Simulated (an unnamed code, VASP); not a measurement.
Two plane-wave programs on ScAl

The input INCAR:

```
SYSTEM = ScAl
PREC = Accurate ; ENCUT = 520
EDIFF = 1E-7 ; ISMEAR = 0
SIGMA = 0.1 ; LREAL = .FALSE.
LASPH = .TRUE. ; NELM = 100
ALGO = Normal ; ISIF = 2
LWAVE = .FALSE. ; LCHARG = .FALSE.
GGA = PE ; NBANDS = 14
```

Contents of KPOINTS:

```
regular mesh
0
G
  12 12 12
  0 0 0
```

POSCAR

```
ScAl
1.0
    3.3790994156      0.0000000000      0.0000000000
    0.0000000000      3.3790994156      0.0000000000
    0.0000000000      0.0000000000      3.3790994156
Sc Al
1 1
Direct
    0.5000000000      0.5000000000      0.5000000000
    0.0000000000      0.0000000000      0.0000000000
```

Input for the unnamed code:

```yaml
crystal:
  lattice:
    - [3.3790994137, 0.0, 0.0]
    - [0.0, 3.3790994137, 0.0]
    - [0.0, 0.0, 3.3790994137]
  atoms:
    - { symbol: Sc, position: [0.5, 0.5, 0.5] }
    - { symbol: Al, position: [0.0, 0.0, 0.0] }
basis:
  ecutwfc: 420
kpoints:
  mp_grid: { grid: [12, 12, 12] }
hamiltonian:
  xc: pbe
scf:
  occupations: { method: gaussian, width: 0.1 }
output:
  forces: true
  stress: true
  eigenvalues: true
```

Alike in both runs: task single point; functional PBE; k mesh 12 × 12 × 12; occupations gaussian, width 0.1 eV; no spin polarisation.

|  | VASP | unnamed code |
| --- | --- | --- |
| version | VASP 6.6.1 | unnamed code |
| potentials or method | VASP PAW PBE potentials, release 64 (Sc_sv, Al) | scalar-relativistic, plane waves, PAW |
| plane-wave cutoff (eV) | 520 | 420 |
| valence electrons in the cell | 14 | 14 |

The unnamed code gave:

| Item | Value |
| --- | --- |
| gap on the k mesh at the Fermi level (eV) | none |
| pressure (GPa) | 0.0 |

**Question.** What did VASP give for the same quantities?

**Answer.** gap on the k mesh at the Fermi level (eV): none; pressure (GPa): 0.1.

A gap of «none» marks a metal or a gap that the smearing closes. With one functional, cell and mesh, what is left measures potentials, basis and numerics.
